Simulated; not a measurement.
# Zn: the effect of functional

Zn:

```
Zn
1.0
     0.00000    1.92467    1.92467
     1.92467    0.00000    1.92467
     1.92467    1.92467    0.00000
Zn
1
Direct
  0.00000 0.00000 0.00000
```

This isn't the form of Zn at room conditions, which is hcp.

The cell isn't the ideal one: volume scaled by 0.94.

Alike in all runs:

| Item | Value |
| --- | --- |
| Program | unnamed code |
| Task | single point |
| Potentials or basis | all-electron LAPW, scalar-relativistic |
| Cutoff | 252 eV (chosen from the basis error) |
| Basis error allowed | 0.001 eV/atom |
| k mesh | 12 × 12 × 12 |
| Occupations | fermi-dirac, width 0.05 eV |
| Spin | no spin polarisation |

```csv
functional,pressure (GPa)
LDA,-4.8
PBEsol,-0.9
r2SCAN,?
```

Task: What does the run with functional r2SCAN give?

Result: Pressure -0.1 GPa.

Timing: 3 timed runs behind this needed 4.8 to 5.8 s of wall time each, on one thread of Arm Neoverse V1. The hosts were shared, and the program was a development build.
